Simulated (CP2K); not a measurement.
Crystal: MgO2.

```
Mg O
1.0
     4.82861    0.00000    0.00000
     0.00000    4.82861    0.00000
     0.00000    0.00000    4.82861
Mg O
4 8
Direct
  0.00000 0.00000 0.00000
  0.50000 0.00000 0.50000
  0.50000 0.50000 0.00000
  0.00000 0.50000 0.50000
  0.58942 0.91058 0.08942
  0.91058 0.08942 0.58942
  0.08942 0.58942 0.91058
  0.41058 0.41058 0.41058
  0.58942 0.58942 0.58942
  0.91058 0.41058 0.08942
  0.08942 0.91058 0.41058
  0.41058 0.08942 0.91058
```

The cell is a database's computed one.

Base run:

| Item | Value |
| --- | --- |
| Program | CP2K 2026.2 |
| Functional | PBEsol |
| Potentials or basis | POTENTIAL_UZH Mg GTH-PBE-q10, O GTH-PBE-q6; DZVP-MOLOPT-PBE-GTH basis |
| Density cutoff | 19048 eV |
| k mesh | 4 × 4 × 4 |
| Occupations | fermi-dirac, width 0.05 eV |
| Spin | no spin polarisation |

Its results: band gap on the k mesh 3.76 eV, indirect (least direct gap 3.96 eV); pressure 5.1 GPa.

Q: After a change of settings the same cell gave: band gap on the k mesh 3.66 eV, indirect (least direct gap 3.87 eV); pressure 0.6 GPa. Which change was it?
A. functional from PBEsol to revPBE
B. functional from PBEsol to PW91
C. functional from PBEsol to PBE
D. functional from PBEsol to LDA

A: D.

LDA binds more tightly than PBEsol, so the same cell stands under less pressure.

Caveats: the potentials were made for another functional, which shifts forces and pressure; the basis of atomic orbitals isn't converged, which shifts pressures, moduli and gaps.

Timing: 7 timed runs behind this (inputs of 12 atoms) needed 41 s to 8.6 min of wall time each (median 53 s), on one thread of Arm Neoverse V2. Of these: LDA single point, 41 s; PBEsol single point, 46 s; PBE single point, 53 s; revPBE single point, 53 s; PW91 single point, 70 s. Launch command: `OMP_NUM_THREADS=1 cp2k.psmp -i mgo2_scf.inp -o mgo2_scf.out`. Each time covers all that its run computed. The hosts were shared with other jobs.
